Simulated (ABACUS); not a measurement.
Crystal: KNbO3.

```
CELL_PARAMETERS angstrom
3.99600 0.00000 0.00000
0.00000 3.99600 0.00000
0.00000 0.00000 4.06300
ATOMIC_POSITIONS crystal
Nb 0.50000 0.50000 0.50000
K 0.00000 0.00000 0.01800
O 0.00000 0.50000 0.54000
O 0.50000 0.00000 0.54000
O 0.50000 0.50000 0.04400
```

Measurements of this composition are mostly on another form, of space group No. 38.

Base run:

| Quantity | Value |
| --- | --- |
| Program | ABACUS 3.10.1 |
| Functional | PBE |
| Potentials or basis | PseudoDojo NC SR 0.4.1 PBE standard |
| Cutoff | 1361 eV |
| Density cutoff | 5442 eV |
| Basis | DZP LCAO (the cutoffs set its grid) |
| k mesh | 7 × 7 × 7 |
| Occupations | fermi-dirac, width 0.05 eV |
| Spin | no spin polarisation |

Its results: band gap on the k mesh 1.55 eV, indirect (least direct gap 2.37 eV); pressure 4.4 GPa; largest force 0.410 eV/Å.

**Question.** The run is repeated on the same cell with these changes: basis from DZP LCAO (the cutoffs set its grid) to TZDP LCAO (the cutoffs set its grid). What comes out?

**Answer.** Band gap on the k mesh 1.64 eV, indirect (least direct gap 2.41 eV); pressure 3.6 GPa; largest force 0.290 eV/Å.

Caveats: the atomic orbitals were generated for these runs and aren't a published set; an odd mesh through Γ misses points on the zone boundary, where band edges often lie; the basis of atomic orbitals isn't converged, which shifts pressures, moduli and gaps.

Timing: of two timed runs behind this (PBE single point; inputs of 5 atoms), the shorter took 21 s of wall time and the longer 52 s, on 4 MPI ranks of Intel Xeon Platinum 8259CL (Skylake/Cascade Lake). Launch command: `OMP_NUM_THREADS=1 mpirun -np 4 abacus > log`. The hosts were shared, so the times are rough.
